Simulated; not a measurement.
**Debugging a calculation of AlGa$_{3}$N$_{4}$**

The input below was meant for crystalline AlGa$_{3}$N$_{4}$, with PBE, plane waves and PAW.

```yaml
crystal:
  lattice:
    - [4.47168536, 0.0, 0.0]
    - [0.0, 4.47168536, 0.0]
    - [0.0, 0.0, 4.47168536]
  atoms:
    - { symbol: Al, position: [0.0, 0.0, 0.0] }
    - { symbol: Ga, position: [0.5, 0.5, 0.0] }
    - { symbol: Ga, position: [0.5, 0.0, 0.5] }
    - { symbol: Ga, position: [0.0, 0.5, 0.5] }
    - { symbol: "N", position: [0.75571442, 0.75571442, 0.24428558] }
    - { symbol: "N", position: [0.75571442, 0.24428558, 0.75571442] }
    - { symbol: "N", position: [0.24428558, 0.75571442, 0.75571442] }
    - { symbol: "N", position: [0.24428558, 0.24428558, 0.24428558] }
basis:
  ecutwfc: 420
kpoints:
  mp_grid: { grid: [6, 6, 6] }
hamiltonian:
  xc: pbe
scf:
  occupations: { method: gaussian, width: 0.02 }
  max_iter: 1
output:
  forces: true
  stress: true
  eigenvalues: true
```

Command:

```bash
dft run input.yaml --threads 2 --pin off --max-ram 5120MiB --backend cpu --events-out ev --progress --plain --runs-dir out
```

Output, shortened (HF is the Harris–Foulkes energy, dr2 the density residual in eV):

```text
Pseudopotential: Al, paw, valence charge 3, recommended cutoff 420 eV (normal)
Pseudopotential: Ga, paw, valence charge 13, recommended cutoff 420 eV (normal)
Pseudopotential: N, paw, valence charge 5, recommended cutoff 420 eV (normal)
Crystal: 8 atoms, lattice volume = 89.416 Å³
Basis set: ecut = 420 eV, 1743 PW (Γ), exchange–correlation on 60×60×60 points (8 copies of the dense FFT grid, shifted against one another)
Bands: 39, of which v1, the nominal top of the filled ones, is band 31 counted from 1 (30 counted from 0)
Symmetry: 24 space group operations
Space group: P-43m (ITA 215), of the structure as read, at distance tolerance 4.5e-5 Å
k-points: 20 of 216 (time reversal used)
Initial density: superposition of atomic densities, corrected by the library's trained network
SCF iter   1: HF=-13427.883108 eV  Δρ=8.78e-4  dr2=5.84e-4
Error: did not converge after 1 iterations: dr2 = 5.84e-4 (threshold 1.00e-7), under the density mixer `msr1`, which `scf.mixing.algorithm: auto` chose by the deck's other keys (type `scf.mixing.algorithm: msr1` to keep it); raise `scf.max_iter`, which need not help a stalled SCF …
```

**Question.** Name the fault and the cure.

**Answer.** The fault is too few SCF iterations allowed. The limit came before the density residual met its threshold. The cure is a higher or no limit.

The change to the input:

```diff
 scf:
-  max_iter: 1
```

Result of the mended run: a pressure of 4.99 GPa, a largest force of 0.005 eV/Å, a gap on the mesh of 2.33 eV.

The mended run took 4.6 s on 2 threads of Intel(R) Xeon(R) Processor @ 2.70GHz, on a shared host, peak memory 0.38 GiB.